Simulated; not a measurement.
A plane-wave DFT run (scalar-relativistic PAW potentials unless the input names others): input and command.

```yaml
crystal:
  lattice:
    - [3.8139702062, 0.0, 0.0]
    - [0.0, 3.8139702062, 0.0]
    - [0.0, 0.0, 3.8139702062]
  atoms:
    - { symbol: Tl, position: [0.0, 0.0, 0.0] }
    - { symbol: Br, position: [0.5, 0.5, 0.5] }
basis:
  ecutwfc: 420
kpoints:
  mp_grid: { grid: [1, 1, 1] }
hamiltonian:
  xc: pbe
  dispersion: d3bj
scf:
  occupations: { method: gaussian, width: 0.02 }
  max_iter: 50
output:
  forces: true
  eigenvalues: true
  stress: true
```

```bash
dft run input.yaml --threads 1 --pin off --max-ram 2560MiB --backend cpu --events-out ev --progress --plain --runs-dir out
```

Abridged log:
```
Basis set: ecut = 420 eV, 1045 PW (Γ), exchange–correlation on 54×54×54 points (8 copies of the dense FFT grid, shifted against one another)
Bands: 14, of which v1, the nominal top of the filled ones, is band 10 counted from 1 (9 counted from 0)
Symmetry: 48 space group operations
k-points: 1
SCF iter   1: F=—  HF=-14229.594183 eV  |F-HF|=—  |Δ(HF+E_count)|=         —  Δρ=2.14e-2  dr2=4.11e-1  ethr=1.77e-3  ⟨swp⟩=8.0  Hψ=79  notcnv=0
SCF iter   2: F=—  HF=-14229.533466 eV  |F-HF|=—  |Δ(HF+E_count)|=   6.07e-2  Δρ=9.52e-3  dr2=5.11e-2  ethr=1.77e-3  ⟨swp⟩=4.0  Hψ=38  notcnv=0
SCF iter   3: F=—  HF=-14229.544061 eV  |F-HF|=—  |Δ(HF+E_count)|=   1.06e-2  Δρ=4.65e-3  dr2=8.67e-3  ethr=2.55e-4  ⟨swp⟩=2.0  Hψ=26  notcnv=0
SCF iter   4: F=—  HF=-14229.556106 eV  |F-HF|=—  |Δ(HF+E_count)|=   1.20e-2  Δρ=4.39e-4  dr2=9.23e-5  ethr=4.33e-5  ⟨swp⟩=2.0  Hψ=28  notcnv=0
SCF iter   5: F=—  HF=-14229.556345 eV  |F-HF|=—  |Δ(HF+E_count)|=   2.39e-4  Δρ=5.44e-5  dr2=1.21e-6  ethr=4.61e-7  ⟨swp⟩=2.0  Hψ=26  notcnv=0
SCF iter   6: F=—  HF=-14229.556346 eV  |F-HF|=—  |Δ(HF+E_count)|=   1.14e-6  Δρ=1.82e-5  dr2=1.81e-7  ethr=5.00e-10  ⟨swp⟩=7.0  Hψ=78  notcnv=0
SCF iter   7: F=-14229.556346 eV  HF=-14229.556346 eV  |F-HF|=8.93e-10  |Δ(HF+E_count)|=   5.56e-8  Δρ=1.84e-6  dr2=1.84e-9  ethr=5.00e-10  ⟨swp⟩=4.0  Hψ=57  notcnv=0
SCF 1 converged in 7 iterations: F = -14229.556346 eV  dr2 = 1.84e-9
SCF converged after 7 iterations
Free energy (F): -14229.556346 eV
Harris-Foulkes:  -14229.556346 eV  (|F-HF|=8.93e-10)
Internal energy: -14229.556346 eV  (E = F + TS)
E sigma→0 (E₀):  -14229.556346 eV
Fermi energy:    9.690526 eV
  E_disp       = -0.619931  (pairwise vdW)
--- Forces (eV/Å), atoms counted from 1 ---
  atom   1  Tl     0.00000000     0.00000000     0.00000000
  atom   2  Br     0.00000000     0.00000000     0.00000000
--- Stress (GPa, compression-positive) ---
        2.020959       0.000000       0.000000
        0.000000       2.020959       0.000000
        0.000000       0.000000       2.020959
  P = ⅓ Tr σ = 2.0210 GPa (20.210 kbar)
```

Problem. What should be changed?

Solution. The fault is one k-point for a small cell (kpoints.mp_grid.grid: [8, 8, 8] → [1, 1, 1], the first being the value of the sound run). Setting it back cures it. The run converged all the same, with an energy at zero smearing 47.11 meV/atom below the reference's, pressure 2.02 GPa, largest force 0.000 eV/Å, gap on the mesh 8.38 eV, so convergence alone doesn't show that an input is right. A reference run from the same start on usual settings converged with pressure 3.98 GPa, largest force 0.000 eV/Å, gap on the mesh 1.47 eV.

The run took 0.33 s on 1 thread of Intel(R) Xeon(R) 6975P-C (Granite Rapids), on a shared host, peak memory 0.32 GiB.